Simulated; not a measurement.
**MnI2: the effect of functional**

Crystal: MnI2.

```
CELL_PARAMETERS angstrom
4.07508 0.00000 0.00000
-2.03754 3.52912 0.00000
0.00000 0.00000 6.68078
ATOMIC_POSITIONS crystal
I 0.66667 0.33333 0.75000
I 0.33333 0.66667 0.25000
Mn 0.00000 0.00000 0.00000
```

The cell isn't the ideal one: volume scaled by 0.94.

Alike in all runs:

| Property | Result |
| --- | --- |
| Program | unnamed code |
| Task | single point |
| Potentials or basis | all-electron LAPW, scalar-relativistic |
| Basis error allowed | 0.002 eV/atom |
| k mesh | 7 × 7 × 4 |
| Occupations | fermi-dirac, width 0.05 eV |
| Spin | collinear spin, ferromagnetic start |
| Starting moments | [0.0, 0.0, 4.0] μB |

Q: One run gave: gap on the mesh 0.67 eV; pressure -2.3 GPa; largest force 0.40 eV/Å. Which functional did it use?
A. LDA
B. PBEsol
C. r2SCAN

A: A.

```csv
functional,cutoff,gap on the mesh (eV),pressure (GPa),largest force (eV/Å)
LDA,201 eV (chosen from the basis error),0.67,-2.3,0.40
PBEsol,200 eV (chosen from the basis error),0.89,-0.6,0.26
r2SCAN,200 eV (chosen from the basis error),1.91,1.7,0.06
```

Caveats: spin-orbit coupling is left out, which moves the levels of the heavy elements; an odd mesh through Γ misses points on the zone boundary, where band edges often lie; the cell's inner coordinates are idealised or old, which leaves forces on the atoms; this functional lacks dispersion, which binds the layers, so the pressure and a relaxed spacing across them are unreliable (some runs).

Runs at the PBE level aren't shown here.

Wall time of the runs with 3 atoms in the input: LDA single point, 13 s; PBEsol single point, 17 s; r2SCAN single point, 23 s. They ran on 4 threads of Intel Xeon Platinum 8259CL (Skylake/Cascade Lake). Launch command: `dft run input.yaml --threads 4 --pin off --max-ram 12288MiB --backend cpu --events-out ev --progress --plain --runs-dir out`. Each time covers all that its run computed. The hosts were shared, and the program was a development build.
